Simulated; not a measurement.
## Cost of a DFT run on Cs3ZnCl5

```yaml
crystal:
  lattice:
    - [-4.6317196051, 4.6317196051, 7.2518678353]
    - [4.6317196051, -4.6317196051, 7.2518678353]
    - [4.6317196051, 4.6317196051, -7.2518678353]
  atoms:
    - { symbol: Cs, position: [0.16348636, 0.66348636, 0.82697272] }
    - { symbol: Cs, position: [0.33651364, 0.16348636, 0.5] }
    - { symbol: Cs, position: [0.25, 0.25, 0.0] }
    - { symbol: Cs, position: [0.83651364, 0.33651364, 0.17302728] }
    - { symbol: Cs, position: [0.75, 0.75, 0.0] }
    - { symbol: Cs, position: [0.66348636, 0.83651364, 0.5] }
    - { symbol: Zn, position: [0.75, 0.25, 0.5] }
    - { symbol: Zn, position: [0.25, 0.75, 0.5] }
    - { symbol: Cl, position: [0.98165815, 0.20239006, 0.5] }
    - { symbol: Cl, position: [0.70239006, 0.48165815, 0.5] }
    - { symbol: Cl, position: [0.01834185, 0.79760994, 0.5] }
    - { symbol: Cl, position: [0.0, 0.0, 0.0] }
    - { symbol: Cl, position: [0.20239006, 0.70239006, 0.22073191] }
    - { symbol: Cl, position: [0.79760994, 0.29760994, 0.77926809] }
    - { symbol: Cl, position: [0.48165815, 0.98165815, 0.77926809] }
    - { symbol: Cl, position: [0.29760994, 0.51834185, 0.5] }
    - { symbol: Cl, position: [0.51834185, 0.01834185, 0.22073191] }
    - { symbol: Cl, position: [0.5, 0.5, 0.0] }
kpoints:
  mp_grid: { grid: [4, 4, 4] }
scf:
  occupations: { method: fermi_dirac, width: 0.02 }
hamiltonian:
  xc: r2scan
  pseudopotentials: { kind: paw }
output:
  forces: true
  stress: true
  populations: true
  efg:
    quadrupole_moments_barn: { Cs: -0.00343, Zn: 0.122, Cl: -0.08112 }
    contact_densities: true
  write_density: true
  write_potential: true
  elf: true
  volumetric_format: npy
```

```sh
dft run input.yaml --threads 1 --pin off --max-ram 2560MiB --backend cpu --events-out ev --progress --plain --runs-dir out
```

It runs on 1 thread of AMD EPYC 7R43 64-Core Processor (Zen 3) (x86_64; 48 cores open to the job, memory cap 2.5 GiB, no GPU), a shared host with a load of 0.6 a core.

**Question.** How much time and memory should be set aside?

**Answer.** About 3.5 min of wall time (3.5 min of CPU time) and 2.2 GiB. The run holds 148 valence electrons in 92 bands, about 15807 plane waves a k-point and 13 irreducible k-points, and took 7 SCF iterations. Times on a shared host vary by tens of per cent.
